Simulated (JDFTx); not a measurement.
# BaO (Fm-3m) in JDFTx: notebook

The runs below take BaO through single point, with PBE0 (exact-exchange share 0.3), PBE0 (exact-exchange share 0.4).

Program: JDFTx 1.7.0 (patched build). These are calculated values, not measurements. Logs are shortened: lines on timing, memory, paths and dates and some standing lists are left out, and cuts for length are marked. The log counts tension as positive stress, the text compression.

## 1. The crystal as given

Symmetry: Fm-3m, No. 225, cubic system. Conventional cell: a = 5.500 Å, b = 5.500 Å, c = 5.500 Å, α = 90.00°, β = 90.00°, γ = 90.00°. Ba (site symmetry m-3m) has 6 O at 2.75 Å as nearest neighbours. O (site symmetry m-3m) is surrounded by 6 Ba at 2.75 Å.

## 2. Single point, PBE0 (exact-exchange share 0.3)

Input file BaO.in:

```
lattice \
    0.0000000000     2.7500000000     2.7500000000 \
    2.7500000000     0.0000000000     2.7500000000 \
    2.7500000000     2.7500000000     0.0000000000
latt-scale 1.889726124626 1.889726124626 1.889726124626
coords-type Lattice
ion Ba     0.0000000000     0.0000000000     0.0000000000 1
ion O      0.5000000000     0.5000000000     0.5000000000 1

ion-species pseudo/Ba.upf
ion-species pseudo/O.upf
elec-cutoff 42 336
elec-ex-corr hyb-PBE0
exchange-parameters 0.3
kpoint-folding 2 2 2
elec-smearing Fermi 0.0018374661
elec-n-bands 14
electronic-SCF nIterations 100 energyDiffThreshold 1e-07
electronic-minimize nIterations 30 energyDiffThreshold 1e-7
converge-empty-states yes
forces-output-coords Cartesian

dump-name run.$VAR
dump End Ecomponents EigStats BandEigs Kpoints Forces Stress ElecDensity Dtot KEdensity
```

Potentials or basis: PseudoDojo-SR-PBE-0.5-standard with smoothed tails.

Started as:

```console
$ jdftx -c 1 -i BaO.in -o BaO.out
```

The log of the run:

```text
*************** JDFTx 1.7.0 (patched build) ***************

Input parsed successfully to the following command list (including defaults):
[... the input with its defaults ...]

---------- Setting up symmetries ----------

Found 48 point-group symmetries of the bravais lattice
Found 48 space-group symmetries with basis
Applied RMS atom displacement 0 bohrs to make symmetries exact.

---------- Initializing the Grid ----------
R =
[            0      5.19675      5.19675  ]
[      5.19675            0      5.19675  ]
[      5.19675      5.19675            0  ]
unit cell volume = 280.689
G =
[  -0.604531   0.604531   0.604531  ]
[   0.604531  -0.604531   0.604531  ]
[   0.604531   0.604531  -0.604531  ]
Minimum fftbox size, Smin = [  64  64  64  ]
Chosen fftbox size, S = [  64  64  64  ]

---------- Initializing tighter grid for wavefunction operations ----------
R =
[            0      5.19675      5.19675  ]
[      5.19675            0      5.19675  ]
[      5.19675      5.19675            0  ]
unit cell volume = 280.689
G =
[  -0.604531   0.604531   0.604531  ]
[   0.604531  -0.604531   0.604531  ]
[   0.604531   0.604531  -0.604531  ]
Minimum fftbox size, Smin = [  44  44  44  ]
Chosen fftbox size, S = [  48  48  48  ]

---------- Exchange Correlation functional ----------
Initalized PBE GGA exchange.
Initalized PBE GGA correlation.
Will include 0.3 x exact exchange.

---------- Setting up pseudopotentials ----------
Width of ionic core gaussian charges (only for fluid interactions / plotting) set to 0

Reading pseudopotential file 'pseudo/Ba.upf':
  'Ba' pseudopotential, 'PBE' functional
  Generated using ONCVPSP code by D. R. Hamann
  10 valence electrons, 3 orbitals, 8 projectors, 1001 radial grid points, with lMax = 3
    5S    l: 0   occupation:  2.0   eigenvalue: -1.237518
    5P    l: 1   occupation:  6.0   eigenvalue: -0.688554
    6S    l: 0   occupation:  2.0   eigenvalue: -0.118700
  Core radius for overlap checks: 2.05 bohrs.

Reading pseudopotential file 'pseudo/O.upf':
  'O' pseudopotential, 'PBE' functional
  Generated using ONCVPSP code by D. R. Hamann
  6 valence electrons, 2 orbitals, 5 projectors, 936 radial grid points, with lMax = 2
    2S    l: 0   occupation:  2.0   eigenvalue: -0.880572
    2P    l: 1   occupation:  4.0   eigenvalue: -0.331869
  Core radius for overlap checks: 1.39 bohrs.

Initialized 2 species with 2 total atoms.

Folded 1 k-points by 2x2x2 to 8 k-points.

---------- Setting up k-points, bands, fillings ----------
Reduced to 3 k-points under symmetry.
Computing the number of bands and number of electrons
Calculating initial fillings.
nElectrons:  16.000000   nBands: 14   nStates: 3

----- Setting up reduced wavefunction bases (one per k-point) -----
average nbasis = 3640.375 , ideal nbasis = 3649.158

----- Initializing Supercell corresponding to k-point mesh -----
Lattice vector linear combinations in supercell:
[   2   0   0  ]
[   0   2   0  ]
[   0   0   2  ]
Supercell lattice vectors:
[  0  10.3935  10.3935  ]
[  10.3935  0  10.3935  ]
[  10.3935  10.3935  0  ]

-------- Setting up exchange kernel --------
Creating Wigner-Seitz truncated kernel on k-point supercell with sample count [  100 100 100 ]
Constructing Wigner-Seitz cell: 12 faces (12 quadrilaterals, 0 hexagons)
Gaussian width for range separation: 0.774392 bohrs.
FFT grid for long-range part: [ 100 100 100 ].
Planning fourier transform ... Done.
Computing truncated long-range part in real space ... Done.
Adding short-range part in reciprocal space ... Done.
Splitting supercell kernel to unit-cell with k-points ... Done.

---------- Setting up exact exchange ----------
Optimizing transforms to minimize k-point pairs ... done (1360 steps).
Reduced 64 k-pairs to 38 under symmetries.
Transforms per reduced k-pair: 1 min, 8 max, 4.2 mean.
Per-iteration cost relative to semi-local calculation ~ 60

---------- Setting up ewald sum ----------
Optimum gaussian width for ewald sums = 2.360272 bohr.
Real space sum over 1331 unit cells with max indices [  5  5  5  ]
Reciprocal space sum over 2197 terms with max indices [  6  6  6  ]

---------- Allocating electronic variables ----------
Initializing wave functions:  linear combination of atomic orbitals
Note: number of bands (14) exceeds available atomic orbitals (9)
Initializing semi-local functional for LCAO:
Initalized PBE GGA exchange.
Initalized PBE GGA correlation.
Ba pseudo-atom occupations:   s ( 2 2 )  p ( 6 )
O pseudo-atom occupations:   s ( 2 )  p ( 4 )
	FillingsUpdate:  mu: +0.652884884  nElectrons: 16.000000
LCAOMinimize: Iter:   0  F: -42.2458359698322425  |grad|_K:  3.929e-02  alpha:  1.000e+00
	FillingsUpdate:  mu: +0.574957184  nElectrons: 16.000000
LCAOMinimize: Iter:   1  F: -42.4001344156989575  |grad|_K:  2.667e-02  alpha:  1.843e-01  linmin: -2.964e-01  cgtest:  8.584e-01
LCAOMinimize: Encountered beta<0, resetting CG.
[... 14 lines of inner loops ...]
LCAOMinimize: Iter:   7  F: -42.4893580565955347  |grad|_K:  4.530e-07  alpha:  9.620e-01  linmin:  6.502e-03  cgtest: -1.372e-01
	FillingsUpdate:  mu: +0.452560272  nElectrons: 16.000000
LCAOMinimize: Iter:   8  F: -42.4893580566208087  |grad|_K:  1.639e-07  alpha:  4.211e-01  linmin: -1.668e-04  cgtest:  9.821e-03
LCAOMinimize: Converged (|Delta F|<1.000000e-06 for 2 iters).

-------- Electronic minimization -----------
Will mix electronic density at each iteration.
Constructing ACE exchange operator ... done.

	FillingsUpdate:  mu: +0.452560272  nElectrons: 16.000000
	FillingsUpdate:  mu: +0.378747687  nElectrons: 16.000000
SCF: Cycle:  0   F: -41.608414607289923   dF: -1.199e-01   |Residual|: 1.940e-01   |deigs|: 1.735e-01
	FillingsUpdate:  mu: +0.373629900  nElectrons: 16.000000
SCF: Cycle:  1   F: -41.611551162034282   dF: -3.137e-03   |Residual|: 3.281e-02   |deigs|: 3.095e-02
	FillingsUpdate:  mu: +0.373585093  nElectrons: 16.000000
SCF: Cycle:  2   F: -41.617822616210084   dF: -6.271e-03   |Residual|: 8.974e-03   |deigs|: 5.998e-03
	FillingsUpdate:  mu: +0.374466482  nElectrons: 16.000000
SCF: Cycle:  3   F: -41.618870609043796   dF: -1.048e-03   |Residual|: 3.639e-03   |deigs|: 3.370e-03
	FillingsUpdate:  mu: +0.374877428  nElectrons: 16.000000
SCF: Cycle:  4   F: -41.618495141735210   dF: +3.755e-04   |Residual|: 8.754e-04   |deigs|: 5.124e-03
	FillingsUpdate:  mu: +0.375130658  nElectrons: 16.000000
SCF: Cycle:  5   F: -41.618551026241093   dF: -5.588e-05   |Residual|: 6.748e-04   |deigs|: 5.156e-03
	FillingsUpdate:  mu: +0.375132914  nElectrons: 16.000000
SCF: Cycle:  6   F: -41.618712750412051   dF: -1.617e-04   |Residual|: 2.646e-04   |deigs|: 9.879e-04
	FillingsUpdate:  mu: +0.375150870  nElectrons: 16.000000
SCF: Cycle:  7   F: -41.618777775877049   dF: -6.503e-05   |Residual|: 3.823e-04   |deigs|: 3.603e-04
	FillingsUpdate:  mu: +0.375148343  nElectrons: 16.000000
SCF: Cycle:  8   F: -41.618810713037377   dF: -3.294e-05   |Residual|: 5.435e-04   |deigs|: 3.070e-04
	FillingsUpdate:  mu: +0.375135120  nElectrons: 16.000000
[... 73 lines left out ...]
	FillingsUpdate:  mu: +0.367205698  nElectrons: 16.000000
SCF: Cycle:  0   F: -41.624805097308737   dF: -6.026e-03   |Residual|: 2.970e-02   |deigs|: 1.846e-02
	FillingsUpdate:  mu: +0.367202490  nElectrons: 16.000000
SCF: Cycle:  1   F: -41.624976711446791   dF: -1.716e-04   |Residual|: 3.080e-02   |deigs|: 1.029e-04
	FillingsUpdate:  mu: +0.367201219  nElectrons: 16.000000
[... 57 further cycles ...]
SCF: Cycle: 59   F: -41.621346382794165   dF: +1.318e-08   |Residual|: 5.049e-08   |deigs|: 1.569e-08
	FillingsUpdate:  mu: +0.368433695  nElectrons: 16.000000
SCF: Cycle: 60   F: -41.621346386625838   dF: -3.832e-09   |Residual|: 9.292e-08   |deigs|: 1.573e-08
SCF: Converged (|Residual|<1.000000e-07 for 2 iters).

	FillingsUpdate:  mu: +0.368433695  nElectrons: 16.000000
VxxLoop: Iter:  1   F: -41.621346386625838   dF: -2.567e-03
Constructing ACE exchange operator ... done.

	FillingsUpdate:  mu: +0.368359253  nElectrons: 16.000000
SCF: Cycle:  0   F: -41.620102427107810   dF: +1.244e-03   |Residual|: 3.650e-03   |deigs|: 5.879e-04
	FillingsUpdate:  mu: +0.368359229  nElectrons: 16.000000
SCF: Cycle:  1   F: -41.620122431623656   dF: -2.000e-05   |Residual|: 3.752e-03   |deigs|: 6.597e-06
	FillingsUpdate:  mu: +0.368359220  nElectrons: 16.000000
[... 61 further cycles ...]
SCF: Cycle: 63   F: -41.619555711544450   dF: +3.281e-09   |Residual|: 9.754e-07   |deigs|: 8.362e-09
	FillingsUpdate:  mu: +0.368543838  nElectrons: 16.000000
SCF: Cycle: 64   F: -41.619555703686025   dF: +7.858e-09   |Residual|: 9.935e-07   |deigs|: 7.781e-09
SCF: Converged (|deigs|<1.000000e-08 for 2 iters).

	FillingsUpdate:  mu: +0.368543838  nElectrons: 16.000000
VxxLoop: Iter:  2   F: -41.619555703686025   dF: +1.791e-03
Constructing ACE exchange operator ... done.

	FillingsUpdate:  mu: +0.368549989  nElectrons: 16.000000
SCF: Cycle:  0   F: -41.619352370499413   dF: +2.033e-04   |Residual|: 4.365e-04   |deigs|: 1.385e-04
	FillingsUpdate:  mu: +0.368550047  nElectrons: 16.000000
SCF: Cycle:  1   F: -41.619352112137264   dF: +2.584e-07   |Residual|: 4.639e-04   |deigs|: 7.853e-06
	FillingsUpdate:  mu: +0.368550046  nElectrons: 16.000000
[... 31 further cycles ...]
SCF: Cycle: 33   F: -41.619282253376369   dF: -8.500e-09   |Residual|: 2.061e-06   |deigs|: 2.724e-08
	FillingsUpdate:  mu: +0.368579966  nElectrons: 16.000000
SCF: Cycle: 34   F: -41.619282305089122   dF: -5.171e-08   |Residual|: 2.178e-06   |deigs|: 3.039e-08
SCF: Converged (|Delta E|<1.000000e-07 for 2 iters).
[... 61 lines left out ...]
	FillingsUpdate:  mu: +0.368591376  nElectrons: 16.000000
VxxLoop: Iter:  7   F: -41.619236001301246   dF: -1.463e-06
Constructing ACE exchange operator ... done.

	FillingsUpdate:  mu: +0.368591409  nElectrons: 16.000000
SCF: Cycle:  0   F: -41.619236160463018   dF: -1.592e-07   |Residual|: 8.269e-08   |deigs|: 8.452e-06
	FillingsUpdate:  mu: +0.368591410  nElectrons: 16.000000
SCF: Cycle:  1   F: -41.619236160664435   dF: -2.014e-10   |Residual|: 6.756e-08   |deigs|: 1.480e-06
SCF: Converged (|Residual|<1.000000e-07 for 2 iters).

	FillingsUpdate:  mu: +0.368591410  nElectrons: 16.000000
VxxLoop: Iter:  8   F: -41.619236160664435   dF: -1.594e-07
Constructing ACE exchange operator ... done.

	FillingsUpdate:  mu: +0.368591412  nElectrons: 16.000000
SCF: Cycle:  0   F: -41.619236197214043   dF: -3.655e-08   |Residual|: 4.410e-08   |deigs|: 2.341e-06
	FillingsUpdate:  mu: +0.368591414  nElectrons: 16.000000
SCF: Cycle:  1   F: -41.619236190073870   dF: +7.140e-09   |Residual|: 1.833e-08   |deigs|: 1.070e-06
SCF: Converged (|Residual|<1.000000e-07 for 2 iters).

	FillingsUpdate:  mu: +0.368591414  nElectrons: 16.000000
VxxLoop: Iter:  9   F: -41.619236190073870   dF: -2.941e-08
Setting wave functions to eigenvectors of Hamiltonian
Converging empty states (this may take a while): |deigs|: 1.960e-05
Computing exact exchange ... done.

# Stress tensor in Cartesian coordinates [Eh/a0^3]:
[ -3.63182e-05            0            0  ]
[            0 -3.63182e-05            0  ]
[            0            0 -3.63182e-05  ]

# Ionic positions in lattice coordinates:
ion Ba   0.000000000000000   0.000000000000000   0.000000000000000 1
ion O   0.500000000000000   0.500000000000000   0.500000000000000 1

# Forces in Cartesian coordinates:
force Ba   0.000000000000000  -0.000000000000000   0.000000000000000 1
force O   0.000000000000000  -0.000000000000000  -0.000000000000000 1

# Energy components:
   Eewald =      -36.2875665820460043
       EH =        7.1698506423459794
     Eloc =      -23.5248267795736901
      Enl =        1.2900526920034259
      Exc =       -7.8327457825595168
 Exc_core =        2.0253888112965228
      EXX =       -2.0073262829048746
       KE =       17.5479370913642896
-------------------------------------
     Etot =      -41.6192361900738703
       TS =        0.0000000000000001
-------------------------------------
        F =      -41.6192361900738703

IonicMinimize: Iter:   0  F: -41.619236190073870  |grad|_K:  3.350e-41
IonicMinimize: Converged (|grad|_K<1.000000e-04).

#--- Lowdin population analysis ---
# oxidation-state Ba +1.702
# oxidation-state O -1.411

Dumping 'run.eigStats' ...
	eMin: -0.733590 at state 0 ( [ +0.000000 +0.000000 +0.000000 ] spin 0 )
	HOMO: +0.275104 at state 2 ( [ +0.000000 +0.500000 +0.500000 ] spin 0 )
	mu  : +0.368591
	LUMO: +0.430478 at state 2 ( [ +0.000000 +0.500000 +0.500000 ] spin 0 )
	eMax: +0.758316 at state 1 ( [ +0.000000 +0.000000 +0.500000 ] spin 0 )
	HOMO-LUMO gap: +0.155375
	Optical gap  : +0.155375 at state 2 ( [ +0.000000 +0.500000 +0.500000 ] spin 0 )
Done!
[note: the Lowdin charges miss the electrons that lie outside the files' atomic orbitals]
[note: mu as printed may lie anywhere between the filled and the empty levels]
```

Run time: 6 min. Hardware: 1 thread of AMD EPYC 9R45 (Zen 5), shared host; peak memory 0.21 GiB.

The run converged, but some of its settings lie outside the range that counts as converged, so its numbers aren't taken as properties of the crystal.

Results:

```
Free energy            : -1132.5171 eV
Pressure               : 1.1 GPa
Band gap on the k mesh : 4.23 eV, direct
```

Caveat: the k mesh is coarse (spacing up to 0.99 Å⁻¹), so the values aren't converged, least of all with exact exchange; the hybrid runs on potentials with a model core; the potentials were made for another functional, which shifts forces and pressure; spin-orbit coupling is left out, which moves the levels of the heavy elements.

(Continued in part 2 of 2.)
